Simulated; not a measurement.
# YOF: structure types compared, part 4 of 4

2 trial structures of YOF are relaxed, then compared.

DFT PBE, scalar-relativistic, plane waves, PAW. Earlier steps stand in the parts before.

**8. Full relaxation (candidate B)**

Contents of input.yaml:

```yaml
crystal:
  lattice:
    - [3.83226895, 0.0, 0.0]
    - [0.0, 3.83226895, 0.0]
    - [0.0, 0.0, 5.44665878]
  atoms:
    - { symbol: "Y", position: [0.5, 0.0, 0.71147552] }
    - { symbol: "Y", position: [0.0, 0.5, 0.28852448] }
    - { symbol: O, position: [0.0, 0.0, 0.5] }
    - { symbol: O, position: [0.5, 0.5, 0.5] }
    - { symbol: F, position: [0.5, 0.5, 0.0] }
    - { symbol: F, position: [0.0, 0.0, 0.0] }
basis:
  ecutwfc: 420
kpoints:
  mp_grid: { grid: [6, 6, 4] }
hamiltonian:
  xc: pbe
scf:
  occupations: { method: gaussian, width: 0.02 }
output:
  forces: true
  stress: true
  eigenvalues: true
relax:
  adjacent_minimum: "off"
  f_tol: 0.01
  max_steps: 80
  cell: { stress_tol: 0.05 }
```

Launch:

```bash
> dft run input.yaml --threads 1 --pin off --max-ram 2560MiB --backend cpu --events-out ev --progress --plain --runs-dir out
```

The log of the run:

```text
Warning: RAYON_NUM_THREADS=1 ignored (pool sized by the plan → 1); use --threads N
Engine: dft, aarch64-unknown-linux-gnu
Pseudopotentials: kind: paw
Pseudopotential: Y, paw, valence charge 11, recommended cutoff 420 eV (normal), Y.paw
Pseudopotential: O, paw, valence charge 6, recommended cutoff 420 eV (normal), O.paw
Pseudopotential: F, paw, valence charge 7, recommended cutoff 420 eV (normal), F.paw
Functional definition: PBE
  parameter kappa = 0.804
  parameter beta = 0.06672455060314922
  exchange = pbe_x(kappa = kappa, mu = beta*pi^2/3)
  correlation = pbe_c(beta = beta)
Crystal: 6 atoms, lattice volume = 79.991 Å³
Basis set: ecut = 420 eV, 1539 PW (Γ), exchange–correlation on 54×54×80 points (8 copies of the dense FFT grid, shifted against one another)
Bands: 30, of which v1, the nominal top of the filled ones, is band 24 counted from 1 (23 counted from 0)
Symmetry: 16 space group operations
Space group: P4/nmm (ITA 129), of the structure as read, at distance tolerance 4.3e-5 Å
k-points: 30 of 144
Non-local potential: Y, projectors of the file, l = 0: 3, l = 1: 2, l = 2: 2, l = 3: 1
Non-local potential: O, projectors of the file, l = 0: 2, l = 1: 2, l = 2: 1
Non-local potential: F, projectors of the file, l = 0: 2, l = 1: 2, l = 2: 1
PAW form: soft (Blöchl's): semilocal exchange-correlation on the pseudo side does not see the compensation charge
PAW one-centre angular grid: Y, 590 points (default); XC on 64 Gauss nodes
PAW one-centre angular grid: O, 110 points (default); XC on 64 Gauss nodes
PAW one-centre angular grid: F, 110 points (default); XC on 64 Gauss nodes
Initial density: superposition of atomic densities (neutral atoms: chi_scale 0, normalization atom), corrected by the library's trained network
Initial wavefunctions: pseudopotential atomic-orbital guess
Functional: x = pbe(κ = 0.804, μ = 0.2195149727645171), c = pbe(β = 0.06672455060314922)
SCF iter   1: F=—  HF=-10461.609724 eV  |F-HF|=—  |Δ(HF+E_count)|=         —  Δρ=1.41e-3  dr2=7.31e-4  ethr=1.77e-3  ⟨swp⟩=5.6  Hψ=3781  notcnv=0
preconditioner: auto → Resta (q_TF=auto, 2.506 Å⁻¹)  ε∞=3.6  [insulator: Δε(μ)=5.141 eV  Ē_g=16.965 eV  σ=0.020 eV  W_gap=1.00  n_scr=20 (ndim 8)  ℏωp=27.5 eV  f_vac=0.065  D(μ)=0.00/eV (n_scr^D=0)  ε∞_Penn≈3.6]
SCF iter   2: F=—  HF=-10461.609686 eV  |F-HF|=—  |Δ(HF+E_count)|=   3.79e-5  Δρ=7.56e-4  dr2=1.80e-4  ethr=1.52e-6  ⟨swp⟩=2.1  Hψ=1957  notcnv=0  defer=7
SCF iter   3: F=—  HF=-10461.610002 eV  |F-HF|=—  |Δ(HF+E_count)|=   3.16e-4  Δρ=3.37e-4  dr2=5.21e-5  ethr=3.75e-7  ⟨swp⟩=2.0  Hψ=1227  notcnv=0  defer=7
SCF iter   4: F=—  HF=-10461.610088 eV  |F-HF|=—  |Δ(HF+E_count)|=   8.62e-5  Δρ=6.17e-5  dr2=2.82e-6  ethr=1.09e-7  ⟨swp⟩=2.0  Hψ=1460  notcnv=0  defer=7
SCF iter   5: F=—  HF=-10461.610090 eV  |F-HF|=—  |Δ(HF+E_count)|=   1.25e-6  Δρ=3.30e-5  dr2=5.83e-7  ethr=5.88e-9  ⟨swp⟩=2.0  Hψ=1417  notcnv=0  defer=7
SCF iter   6: F=—  HF=-10461.610090 eV  |F-HF|=—  |Δ(HF+E_count)|=   5.55e-7  Δρ=2.13e-5  dr2=2.13e-7  ethr=1.21e-9  ⟨swp⟩=2.0  Hψ=1491  notcnv=0  defer=7
SCF iter   7: F=-10461.610090 eV  HF=-10461.610090 eV  |F-HF|=4.31e-8  |Δ(HF+E_count)|=   1.78e-8  Δρ=4.50e-6  dr2=1.40e-8  ethr=2.08e-10  ⟨swp⟩=7.3  Hψ=3235  notcnv=0
SCF 1 converged in 7 iterations: F = -10461.610090 eV  dr2 = 1.40e-8
relax step   1: F+E_penalty+E_count = -10461.61009032 eV  Δ(F+E_penalty+E_count) = +0.000e0 eV  max|allowed force component| = 6.981e-2 eV/Å  Δτ_max = 0.0000 Å  P = +3.021 GPa  Ω = 79.991 Å³  (7 SCF iters, dr2 threshold 1.00e-7 eV, accepted)
Crystal: 6 atoms, lattice volume = 82.580 Å³
Basis set: ecut = 420 eV, 1635 PW (Γ), exchange–correlation on 54×54×80 points (8 copies of the dense FFT grid, shifted against one another)
Initial density: handed on by an earlier stage of this run
Initial wavefunctions: those handed on with the density
iter 1 solved again at ethr=5.93e-5 eV; its pass at ethr=3.10e-3 eV (dr2=2.85e-2 eV) is discarded
SCF iter   1: F=—  HF=-10461.623773 eV  |F-HF|=—  |Δ(HF+E_count)|=         —  Δρ=4.66e-3  dr2=2.85e-2  ethr=5.93e-5  ⟨swp⟩=1.5  Hψ=4581  notcnv=0
preconditioner: auto → Resta (q_TF=auto, 2.492 Å⁻¹)  ε∞=3.6  [insulator: Δε(μ)=4.969 eV  Ē_g=16.832 eV  σ=0.020 eV  W_gap=1.00  n_scr=20 (ndim 8)  ℏωp=27.1 eV  f_vac=0.076  D(μ)=0.00/eV (n_scr^D=0)  ε∞_Penn≈3.6]
SCF iter   2: F=—  HF=-10461.616886 eV  |F-HF|=—  |Δ(HF+E_count)|=   6.89e-3  Δρ=2.62e-3  dr2=5.87e-3  ethr=5.93e-5  ⟨swp⟩=2.1  Hψ=1440  notcnv=0
SCF iter   3: F=—  HF=-10461.615608 eV  |F-HF|=—  |Δ(HF+E_count)|=   1.28e-3  Δρ=1.18e-3  dr2=2.49e-3  ethr=1.22e-5  ⟨swp⟩=2.5  Hψ=1314  notcnv=0
SCF iter   4: F=—  HF=-10461.615034 eV  |F-HF|=—  |Δ(HF+E_count)|=   5.74e-4  Δρ=5.14e-4  dr2=1.27e-4  ethr=5.18e-6  ⟨swp⟩=2.3  Hψ=1659  notcnv=0
SCF iter   5: F=—  HF=-10461.615050 eV  |F-HF|=—  |Δ(HF+E_count)|=   1.65e-5  Δρ=2.12e-4  dr2=3.59e-5  ethr=2.64e-7  ⟨swp⟩=2.0  Hψ=1629  notcnv=0
SCF iter   6: F=—  HF=-10461.615063 eV  |F-HF|=—  |Δ(HF+E_count)|=   1.27e-5  Δρ=7.51e-5  dr2=5.34e-6  ethr=7.47e-8  ⟨swp⟩=2.0  Hψ=1130  notcnv=0
SCF iter   7: F=-10461.615069 eV  HF=-10461.615068 eV  |F-HF|=3.81e-7  |Δ(HF+E_count)|=   5.17e-6  Δρ=1.54e-5  dr2=2.44e-7  ethr=1.25e-9  ⟨swp⟩=5.6  Hψ=4268  notcnv=0
SCF 2 converged in 7 iterations: F = -10461.615069 eV  dr2 = 2.44e-7
relax step   2: F+E_penalty+E_count = -10461.61506852 eV  Δ(F+E_penalty+E_count) = -4.978e-3 eV  max|allowed force component| = 1.359e-1 eV/Å  Δτ_max = 0.0183 Å  P = -0.994 GPa  Ω = 82.580 Å³  energy of the carried Pulay correction = -9.028e-3 eV  (7 SCF iters, dr2 threshold 6.00e-7 eV, accepted)
Crystal: 6 atoms, lattice volume = 81.872 Å³
Basis set: ecut = 420 eV, 1627 PW (Γ), exchange–correlation on 54×54×80 points (8 copies of the dense FFT grid, shifted against one another)
iter 1 solved again at ethr=4.16e-6 eV; its pass at ethr=3.10e-3 eV (dr2=2.00e-3 eV) is discarded
SCF iter   1: F=—  HF=-10461.621863 eV  |F-HF|=—  |Δ(HF+E_count)|=         —  Δρ=1.35e-3  dr2=2.07e-3  ethr=4.16e-6  ⟨swp⟩=2.0  Hψ=4440  notcnv=0
preconditioner: auto → Resta (q_TF=auto, 2.496 Å⁻¹)  ε∞=3.6  [insulator: Δε(μ)=5.104 eV  Ē_g=16.832 eV  σ=0.020 eV  W_gap=1.00  n_scr=20 (ndim 8)  ℏωp=27.2 eV  f_vac=0.068  D(μ)=0.00/eV (n_scr^D=0)  ε∞_Penn≈3.6]
SCF iter   2: F=—  HF=-10461.621355 eV  |F-HF|=—  |Δ(HF+E_count)|=   5.08e-4  Δρ=8.26e-4  dr2=5.23e-4  ethr=4.16e-6  ⟨swp⟩=2.0  Hψ=1268  notcnv=0
SCF iter   3: F=—  HF=-10461.621233 eV  |F-HF|=—  |Δ(HF+E_count)|=   1.22e-4  Δρ=3.37e-4  dr2=1.90e-4  ethr=1.09e-6  ⟨swp⟩=2.2  Hψ=1527  notcnv=0
SCF iter   4: F=—  HF=-10461.621197 eV  |F-HF|=—  |Δ(HF+E_count)|=   3.61e-5  Δρ=1.24e-4  dr2=1.07e-5  ethr=3.96e-7  ⟨swp⟩=2.0  Hψ=1256  notcnv=0
SCF iter   5: F=—  HF=-10461.621200 eV  |F-HF|=—  |Δ(HF+E_count)|=   3.60e-6  Δρ=7.37e-5  dr2=3.96e-6  ethr=2.22e-8  ⟨swp⟩=2.0  Hψ=1320  notcnv=0
SCF iter   6: F=-10461.621201 eV  HF=-10461.621201 eV  |F-HF|=3.25e-7  |Δ(HF+E_count)|=   4.17e-7  Δρ=1.46e-5  dr2=1.41e-7  ethr=1.25e-9  ⟨swp⟩=4.0  Hψ=3983  notcnv=0
SCF 3 converged in 6 iterations: F = -10461.621201 eV  dr2 = 1.41e-7
relax step   3: F+E_penalty+E_count = -10461.62120095 eV  Δ(F+E_penalty+E_count) = -6.132e-3 eV  max|allowed force component| = 1.775e-2 eV/Å  Δτ_max = 0.0088 Å  P = -0.103 GPa  Ω = 81.872 Å³  energy of the carried Pulay correction = -6.586e-3 eV  (6 SCF iters, dr2 threshold 6.00e-7 eV, accepted)
[... 9 lines left out ...]
relax step   4: F+E_penalty+E_count = -10461.62146623 eV  Δ(F+E_penalty+E_count) = -2.653e-4 eV  max|allowed force component| = 4.516e-3 eV/Å  Δτ_max = 0.0002 Å  P = +0.044 GPa  Ω = 81.799 Å³  energy of the carried Pulay correction = -6.336e-3 eV  (5 SCF iters, dr2 threshold 7.29e-8 eV, accepted)
[... 8 lines left out ...]
relax step   5: F+E_penalty+E_count = -10461.62142121 eV  Δ(F+E_penalty+E_count) = +4.502e-5 eV  max|allowed force component| = 1.489e-3 eV/Å  Δτ_max = 0.0004 Å  P = +0.003 GPa  Ω = 81.824 Å³  energy of the carried Pulay correction = -6.423e-3 eV  (4 SCF iters, dr2 threshold 3.25e-8 eV, accepted)
[... 11 lines left out ...]
relax step   6: F+E_penalty+E_count = -10461.62873004 eV  Δ(F+E_penalty+E_count) = -7.309e-3 eV  max|allowed force component| = 1.407e-3 eV/Å  Δτ_max = 0.0000 Å  P = +0.181 GPa  Ω = 81.824 Å³  stress off target by 2.00e-1 GPa  SCF on the basis re-selected at this cell (its energy is not comparable with the rows above)  (7 SCF iters)
[... 10 lines left out ...]
relax step   7: F+E_penalty+E_count = -10461.62841077 eV  Δ(F+E_penalty+E_count) = +3.193e-4 eV  max|allowed force component| = 1.803e-3 eV/Å  Δτ_max = 0.0004 Å  P = +0.012 GPa  Ω = 81.934 Å³  energy of the carried Pulay correction = -3.851e-4 eV  (5 SCF iters, dr2 threshold 1.00e-7 eV, accepted)
iter 1 solved again at ethr=1.80e-8 eV; its pass at ethr=3.10e-3 eV (dr2=8.62e-6 eV) is discarded
SCF iter   1: F=—  HF=-10461.628820 eV  |F-HF|=—  |Δ(HF+E_count)|=         —  Δρ=1.49e-5  dr2=6.38e-8  ethr=1.80e-8  ⟨swp⟩=3.2  Hψ=6451  notcnv=0
preconditioner: auto → Resta (q_TF=auto, 2.496 Å⁻¹)  ε∞=3.6  [insulator: Δε(μ)=5.081 eV  Ē_g=16.839 eV  σ=0.020 eV  W_gap=1.00  n_scr=20 (ndim 8)  ℏωp=27.2 eV  f_vac=0.070  D(μ)=0.00/eV (n_scr^D=0)  ε∞_Penn≈3.6]
SCF iter   2: F=—  HF=-10461.628810 eV  |F-HF|=—  |Δ(HF+E_count)|=   1.04e-5  Δρ=8.50e-6  dr2=1.92e-8  ethr=1.33e-10  ⟨swp⟩=2.0  Hψ=1560  notcnv=0
SCF iter   3: F=—  HF=-10461.628810 eV  |F-HF|=—  |Δ(HF+E_count)|=   5.68e-8  Δρ=4.36e-6  dr2=1.15e-8  ethr=4.00e-11  ⟨swp⟩=2.0  Hψ=1559  notcnv=0
SCF iter   4: F=—  HF=-10461.628810 eV  |F-HF|=—  |Δ(HF+E_count)|=   1.48e-9  Δρ=1.02e-6  dr2=8.50e-10  ethr=2.39e-11  ⟨swp⟩=2.0  Hψ=1235  notcnv=0
SCF iter   5: F=—  HF=-10461.628810 eV  |F-HF|=—  |Δ(HF+E_count)|=   1.87e-9  Δρ=5.34e-7  dr2=1.97e-10  ethr=1.77e-12  ⟨swp⟩=2.0  Hψ=1551  notcnv=0
SCF iter   6: F=—  HF=-10461.628810 eV  |F-HF|=—  |Δ(HF+E_count)|=  1.73e-10  Δρ=3.61e-7  dr2=7.95e-11  ethr=1.00e-12  ⟨swp⟩=4.6  Hψ=3006  notcnv=0
SCF iter   7: F=-10461.628810 eV  HF=-10461.628810 eV  |F-HF|=1.09e-11  |Δ(HF+E_count)|=  1.09e-11  Δρ=9.25e-8  dr2=2.38e-12  ethr=1.00e-12  ⟨swp⟩=4.0  Hψ=2748  notcnv=0
SCF 8 converged in 7 iterations: F = -10461.628810 eV  dr2 = 2.38e-12
relax step   8: F+E_penalty+E_count = -10461.62881004 eV  Δ(F+E_penalty+E_count) = -3.993e-4 eV  max|allowed force component| = 1.677e-3 eV/Å  Δτ_max = 0.0000 Å  P = +0.017 GPa  Ω = 81.934 Å³  stress off target by 1.80e-2 GPa  SCF on the basis re-selected at this cell (its energy is not comparable with the rows above)  (7 SCF iters)
basis re-selected at this cell: Δ(F+E_penalty+E_count) = -3.993e-4 eV, ΔP = +0.005 GPa vs the last step (what re-selecting the basis moved, of the pressure what is left beyond the Pulay correction that the steps carried, after the strain that the cell walked since its last selection, with what the two solves' SCF thresholds leave and, on support functions, any second-order correction that the steps lacked; it is no measure of the basis error at this ecutwfc). This SCF's stress stands 1.80e-2 GPa from its target on what of the cell is left free (relax.cell.stress_tol is 5.00e-2 GPa) and its largest allowed force component is 1.68e-3 eV/Å (relax.f_tol is 1.00e-2 eV/Å): within both
SCF converged after 7 iterations
Free energy (F): -10461.628810 eV
Harris-Foulkes:  -10461.628810 eV  (|F-HF|=1.09e-11)
Internal energy: -10461.628810 eV  (E = F + TS)
E sigma→0 (E₀):  -10461.628810 eV
Fermi energy:    10.471834 eV
--- Per-component energies (eV) ---
  E_band       = -229.433602
  E_kinetic    = 1378.751777
  E_local      = -2825.838397  (includes V_loc(G=0)·N_el)
  E_nonlocal   = 341.426200
  E_hartree    = 991.909034
  E_xc         = -658.953909
  E_vxc        = -797.673922  (∫ρ·V_xc dr)
  E_paw        = -6367.877622  (= ΣΔE_a)
  E_vpaw       = -309.926300  (= ΣTr[D̂ρ^β])
  E_aug_tail   = 0.008996  (compensation charges beyond the density's cutoff)
  E_ewald      = -3321.054889
  E_smearing   = -0.000000  (= −TS)
  E_closure    = -0.000000  (closes the sum)
  Σ components = -10461.628810   (vs F -10461.628810, Δ=0.00e0)
--- Forces (eV/Å), atoms counted from 1 ---
  atom   1  Y      0.00000000     0.00000000     0.00167655
  atom   2  Y     -0.00000000    -0.00000000    -0.00167655
  atom   3  O      0.00000000    -0.00000000    -0.00000000
  atom   4  O     -0.00000000     0.00000000     0.00000000
  atom   5  F     -0.00000000     0.00000000     0.00000000
  atom   6  F      0.00000000    -0.00000000    -0.00000000
  max |Σ_I F_I| component: 6.72e-18 eV/Å
--- Stress (GPa, compression-positive) ---
        0.016652      -0.000000       0.000000
       -0.000000       0.016652      -0.000000
        0.000000      -0.000000       0.018049
  P = ⅓ Tr σ = 0.0171 GPa (0.171 kbar)
--- Band table (eV; the first three rows and the last of 30) ---
  k-point 0: bands = ["-32.0209", "-31.9434", "-14.7009", "-13.8010", "-12.3218", "-12.0805", "-12.0805", "-11.9055", "-11.8546", "-11.8546", "-7.4390", "-7.2077", "3.1791", "3.4291", "3.4291", "3.6961", "5.1879", "5.1879", "5.6085", "5.6085", "6.4843", "7.0113", "7.7287", "7.7287", "13.0121", "13.6738", "13.6924", "14.1361", "15.3477", "15.3672"]
  k-point 1: bands = ["-32.0162", "-31.9482", "-14.6819", "-13.7995", "-12.5462", "-12.0672", "-12.0672", "-11.8685", "-11.8685", "-11.6684", "-7.4509", "-7.2570", "3.4642", "3.4642", "3.4831", "3.9686", "4.9981", "4.9981", "5.7378", "5.7378", "5.9997", "6.5767", "7.7828", "7.7828", "13.4187", "13.7362", "13.7757", "14.4692", "15.1741", "15.8310"]
  k-point 2: bands = ["-32.0107", "-31.9538", "-14.6620", "-13.7979", "-12.6899", "-12.0516", "-12.0516", "-11.8847", "-11.8847", "-11.5119", "-7.4627", "-7.3072", "3.5031", "3.5031", "3.9421", "4.3507", "4.8514", "4.8514", "5.3757", "5.8213", "5.8213", "6.0438", "7.8360", "7.8360", "13.6886", "13.9061", "14.1605", "14.9748", "15.0325", "15.7508"]
  k-point 29: bands = ["-31.9533", "-31.9533", "-14.3629", "-14.3629", "-12.8490", "-12.8490", "-12.0934", "-12.0934", "-11.6260", "-11.6260", "-6.6543", "-6.6543", "3.2092", "3.2092", "4.2799", "4.2799", "5.1313", "5.1313", "5.3642", "5.3642", "7.2128", "7.2128", "7.6175", "7.6175", "13.5340", "13.5340", "14.6915", "14.6915", "14.9174", "14.9174"]
--- Relaxed structure (6 steps of the walk, 6 accepted, 2 SCFs on fresh bases) ---
  F+E_penalty+E_count = -10461.62881004 eV   max|allowed force component| = 1.677e-3 eV/Å   (the final SCF, on the basis selected at the relaxed cell)
  cell:  # Å, volume = 81.9344 Å³
    - [3.8597807049749533, 3.844139658260189e-34, 6.637749160897484e-34]
    - [3.844139658260189e-34, 3.8597807049749533, -9.635441441069928e-35]
    - [1.3390168222881289e-33, -1.3694488150206517e-34, 5.499722904731039]
  atoms:
    - { symbol: Y, position: [0.5, -4.05709310847719e-36, 0.7095572070126857] }
    - { symbol: Y, position: [1.1403050034335003e-33, 0.5, 0.2904427929873141] }
    - { symbol: O, position: [2.0857384681144128e-33, 9.29205195812518e-36, 0.49999999999999994] }
    - { symbol: O, position: [0.5, 0.5, 0.49999999999999994] }
    - { symbol: F, position: [0.5, 0.5, -3.317636910622075e-21] }
    - { symbol: F, position: [-3.125924814652643e-33, -3.271849281029994e-36, -3.3176369106220838e-21] }
```

Run time: 30 s. Hardware: 1 thread of Arm Neoverse V2, shared host; peak memory 0.37 GiB.

Step by step:

```
step  energy from step 1 (eV/cell)  largest force component (eV/Å)  pressure (GPa)  volume (Å³)
   1                        0.0000                          0.0698            3.02        79.99
   2                       -0.0050                          0.1359           -0.99        82.58
   3                       -0.0111                          0.0177           -0.10        81.87
   4                       -0.0114                          0.0045            0.04        81.80
   5                       -0.0113                          0.0015            0.00        81.82
   6                       -0.0186                          0.0014            0.18        81.82
   7                       -0.0183                          0.0018            0.01        81.93
   8                       -0.0187                          0.0017            0.02        81.93
```

Step 1 is the start. Steps 6, 8 each repeat the geometry before them on a plane-wave basis chosen anew, so the energy can jump there without any move.

|  | before | after | change |
| --- | --- | --- | --- |
| a (Å) | 3.832 | 3.860 | +0.7 % |
| b (Å) | 3.832 | 3.860 | +0.7 % |
| c (Å) | 5.447 | 5.500 | +1.0 % |
| volume (Å³/atom) | 13.33 | 13.66 | +2.4 % |
| shortest distance (Å) | 2.236 | 2.248 | +0.5 % |
| space group (0.01 Å) | P4/nmm | P4/nmm | same |

Forces and stress were held to the start's 16 operations: a distortion of lower symmetry was not tested.

**9. Results**

This closing draws on all 4 parts.

Formation energies count from the elements, computed with the same settings in runs not shown here.

| candidate | start | space group at the end | atoms | volume (Å³/atom) | energy above the lowest (meV/atom) | gap on the mesh (eV) | formation energy (eV/atom) |
| --- | --- | --- | --- | --- | --- | --- | --- |
| A | structure reported for this formula (R-3m, No. 166) | R-3m | 6 | 13.41 | 0.0 | 4.98 | -3.869 |
| B | structure listed in a database for this formula (P4/nmm, No. 129) | P4/nmm | 6 | 13.66 | 8.0 | 5.08 | -3.861 |

The lowest is A, in R-3m; B follows 8 meV/atom higher. Other structures, not tried here, may lie lower. With -3.87 eV/atom the lowest lies under the elements, which doesn't yet make it stable against other compounds of them.

These are semilocal Kohn-Sham gaps, which aren't the measured quantity. Such gaps usually fall short of the measured ones.
